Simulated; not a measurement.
One structure, 3 elements: CrO2, CrSe2, CrTe2

Plane-wave DFT with scalar-relativistic PAW potentials, cutoff 420 eV, Γ-centred meshes chosen by cell and gap, Gaussian smearing with energies taken to zero width. Every cell was relaxed (cell and atoms) in a run of its own, within the symmetry of its start. Functional: PBE+D3(BJ).

All members share space group P-6m2 and the same sites; only the element on one set of sites changes (O, Se, Te). Members needn't be the stable form of their composition. Energies over the elements, where given, are against the elements' standard states in the same functional (H₂, N₂, O₂ and halogens uncorrected, Hg as a solid). The first member:

Space group P-6m2 (No. 187). a = 2.609 Å, b = 2.609 Å, c = 5.263 Å, α = 90.00°, β = 90.00°, γ = 120.00°
```json
{"atom": "Cr", "site": "1a", "symmetry": "-6m2", "x": "0.0000", "y": "0.0000", "z": "0.0000"}
{"atom": "O", "site": "2h", "symmetry": "3m.", "x": "0.3333", "y": "0.6667", "z": "0.2197"}
```

```csv
compound,V (Å³/atom),a (Å),c (Å),gap on mesh (eV)
CrO2,10.34,2.609,5.263,0.21
CrTe2,25.92,3.490,7.371,0.49
```

Q: Predict the member with Se.

A: V (Å³/atom) 19.78, a (Å) 3.169, c (Å) 6.826, gap on mesh (eV) 0.76. Interpolating linearly in period between O and Te would give 20.73 Å³/atom (4.8 % too large) and a gap of 0.40 eV. Over the whole series the volume grows at each step down the group; the gap has no steady trend.

Spin-orbit coupling is left out, which matters for the bands of heavy elements. An atom lies near a switch of its D3 coefficient C6 between reference coordination numbers, so the dispersion energy changes steeply there and can make or shift the minimum.

Run times: 3 timed runs behind this (PBE+D3(BJ) cell relaxation; inputs of 3 atoms) needed 11 to 54 s of wall time each, on one thread of Arm Neoverse V2 or Intel Xeon 6975P-C (Granite Rapids). Launch command: `dft run input.yaml --threads 1 --pin off --max-ram 2560MiB --backend cpu --events-out ev --progress --plain --runs-dir out`. The hosts were shared, so the times are rough. The program was a development build.
